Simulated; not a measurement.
A relaxation computed with an electronic-structure code, from input to last step.

```yaml
crystal:
  lattice:
    - [2.6616992285, 1.5367327661, 4.857743701]
    - [-2.6616992285, 1.5367327661, 4.857743701]
    - [0.0, -3.0734655322, 4.857743701]
  atoms:
    - { symbol: Mg, position: [0.6715777052, 0.3284222948, 0.0] }
    - { symbol: Mg, position: [0.0, 0.6715777052, 0.3284222948] }
    - { symbol: Mg, position: [0.5, 0.5, 0.5] }
    - { symbol: Mg, position: [0.3284222948, 0.0, 0.6715777052] }
    - { symbol: Zn, position: [0.1658948309, 0.1658948309, 0.1658948309] }
    - { symbol: Zn, position: [0.8341051691, 0.8341051691, 0.8341051691] }
basis:
  ecutwfc: 420
kpoints:
  mp_grid: { grid: [9, 9, 9] }
hamiltonian:
  xc: pbesol
scf:
  occupations: { method: gaussian, width: 0.1 }
output:
  forces: true
  stress: true
  eigenvalues: true
relax:
  adjacent_minimum: "off"
  f_tol: 0.005
  max_steps: 50
  cell: { stress_tol: 0.05 }
```

```bash
dft run input.yaml --threads 1 --pin off --max-ram 2560MiB --backend cpu --events-out ev --progress --plain --runs-dir out
```

The calculation used an electronic-structure code, DFT PBEsol, scalar-relativistic, plane waves, PAW.

Of 4 frames 3 are shown, positions in Å and forces in eV/Å; the SCF threshold varies from step to step. Steps run on the plane waves of an earlier cell, with a Pulay correction in the pressure. The basis is chosen afresh for the last frame, the zero of the energies, and at times for earlier ones too; energy and pressure step there, also at an unchanged geometry.

```xyz
6
Lattice="2.6617 1.5367 4.8577 -2.6617 1.5367 4.8577 0.0000 -3.0735 4.8577" Properties=species:S:1:pos:R:3:forces:R:3 pbc="T T T" step=1 free_energy_over_end_meV_per_atom=3.85 pressure_GPa=-1.60
Mg    0.9134    1.5367    4.8577    0.0157    0.0000    0.0000
Mg   -1.7875    0.0226    4.8577   -0.0078    0.0136    0.0000
Mg    0.0000    0.0000    7.2866    0.0000    0.0000    0.0000
Mg    0.8742   -1.5594    4.8577   -0.0078   -0.0136    0.0000
Zn    0.0000    0.0000    2.4176    0.0000    0.0000   -0.0042
Zn    0.0000    0.0000   12.1556    0.0000    0.0000    0.0042
6
Lattice="2.6270 1.5167 4.7980 -2.6270 1.5167 4.7980 0.0000 -3.0334 4.7980" Properties=species:S:1:pos:R:3:forces:R:3 pbc="T T T" step=2 free_energy_over_end_meV_per_atom=-0.09 pressure_GPa=0.02
Mg    0.9030    1.5167    4.7980    0.0057    0.0000    0.0000
Mg   -1.7650    0.0237    4.7980   -0.0029    0.0050    0.0000
Mg    0.0000    0.0000    7.1970    0.0000    0.0000    0.0000
Mg    0.8620   -1.5404    4.7980   -0.0029   -0.0050    0.0000
Zn    0.0000    0.0000    2.3899    0.0000    0.0000   -0.0041
Zn    0.0000    0.0000   12.0042    0.0000    0.0000    0.0041
6
Lattice="2.6273 1.5169 4.7991 -2.6273 1.5169 4.7991 0.0000 -3.0337 4.7991" Properties=species:S:1:pos:R:3:forces:R:3 pbc="T T T" step=4 free_energy_over_end_meV_per_atom=0.00 pressure_GPa=0.00
Mg    0.9043    1.5169    4.7991   -0.0023    0.0000    0.0000
Mg   -1.7658    0.0247    4.7991    0.0012   -0.0020    0.0000
Mg    0.0000    0.0000    7.1986    0.0000    0.0000    0.0000
Mg    0.8615   -1.5416    4.7991    0.0012    0.0020    0.0000
Zn    0.0000    0.0000    2.3897    0.0000    0.0000   -0.0009
Zn    0.0000    0.0000   12.0076    0.0000    0.0000    0.0009
```

The PBEsol cell relaxation behind this (6 atoms in its input) took 2.2 min (wall time) on one thread (processor not recorded). The program was a development build.
